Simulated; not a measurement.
**NbRu3 under changes of volume**

One of the cells (14.661 Å³/atom); the others are scaled copies at fixed shape and fractional positions:

```
CELL_PARAMETERS angstrom
3.88511 0.00000 0.00000
0.00000 3.88511 0.00000
0.00000 0.00000 3.88511
ATOMIC_POSITIONS crystal
Ru 0.50000 0.00000 0.50000
Ru 0.50000 0.50000 0.00000
Ru 0.00000 0.50000 0.50000
Nb 0.00000 0.00000 0.00000
```

The cell comes from a database or a generator and needn't be the stable form of this composition.

```yaml
Program: an electronic-structure code
Functional: LDA
Potentials_or_basis: built-in PAW
Cutoff: "420 eV (not typed: the program's choice for these potentials)"
k_mesh: 7 × 7 × 7
Occupations: fermi-dirac, width 0.05 eV
Spin: no spin polarisation
```

| volume (Å³/atom) | energy over the lowest point (meV/atom) | pressure (GPa) |
| --- | --- | --- |
| 13.781 | ? | ? |
| 14.074 | 0.00 | -1.3 |
| 14.367 | 8.02 | -7.3 |
| 14.661 | 26.43 | -12.7 |
| 14.954 | 54.08 | -17.4 |
| 15.247 | 89.98 | -21.7 |
| 15.540 | 133.20 | -25.4 |

Q: What does the run at 13.781 Å³/atom give?

A: Energy over the lowest point 3.61 meV/atom; pressure 5.4 GPa.

Worked out: A Birch-Murnaghan fit of order 3 (a polynomial in V^(-2/3)) to the other rows has its minimum at 14.01 Å³/atom, just outside them, with B0 = V·E''(V) = 311 GPa and B' = 4.5. It gives 3.63 meV/atom at 13.781 Å³/atom, against the run's 3.61, and -dE/dV = 5.4 GPa, against 5.4.

Energies are extrapolated to zero smearing.

Caveats: the PAW data sets come from PBE, with cores solved anew for the run's functional, which leaves a small shift of forces and pressure.

Timing: 7 timed runs behind this (LDA single point; inputs of 4 atoms) took 1.3 to 1.8 s of wall time each (median 1.3 s), on 2 threads of Arm Neoverse V1. Launch command: `dft run input.yaml --threads 2 --pin off --max-ram 5632MiB --backend cpu --events-out ev --progress --plain --runs-dir out`. The hosts were shared with other jobs. The program was a development build.
